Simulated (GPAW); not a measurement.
The system is ZrS.

```xyz
2
Lattice="0.0000 2.6250 2.6250 2.6250 0.0000 2.6250 2.6250 2.6250 0.0000" Properties=species:S:1:pos:R:3 pbc="T T T"
Zr    0.0000    0.0000    0.0000
S     2.6250    2.6250    2.6250
```

```yaml
Program: GPAW 26.7.0
Task: relaxation of cell and atoms
Functional: PBEsol
Dispersion: D4
Potentials_or_basis: PAW data sets generated in the run's folder for this functional
Cutoff: 600 eV
Basis: pw
k_mesh: 9 × 9 × 9
Occupations: fermi-dirac, width 0.05 eV
Spin: no spin polarisation
```

At the start: pressure -8.7 GPa; volume 18.09 Å³/atom.

Where does the relaxation end?

Over 4 steps the energy falls by 32.2 meV/atom and the volume is 16.95 Å³/atom (-6.3 %); space group Fm-3m (No. 225, to 0.05 Å).

Step by step:
| step | energy change (eV) | largest force (eV/Å) | pressure (GPa) | volume (Å³) |
| --- | --- | --- | --- | --- |
| 1 | 0.0000 | 0.0000 | -8.68 | 36.18 |
| 2 | -0.0346 | 0.0000 | -6.17 | 35.42 |
| 3 | -0.0640 | 0.0000 | 0.60 | 33.76 |
| 4 | -0.0643 | 0.0000 | -0.03 | 33.90 |

Final structure:
```
CELL_PARAMETERS angstrom
0.00000 2.56874 2.56874
2.56874 0.00000 2.56874
2.56874 2.56874 0.00000
ATOMIC_POSITIONS crystal
Zr 0.00000 0.00000 0.00000
S 0.50000 0.50000 0.50000
```

Caveat: the real-space grid changes only in steps as the cell moves; pairwise dispersion overbinds metals, which lowers pressure and volume.

The PBEsol+D4 cell relaxation behind this (2 atoms in its input) needed 2.1 min (wall time) on one thread of Arm Neoverse V2. The host was shared with other jobs.
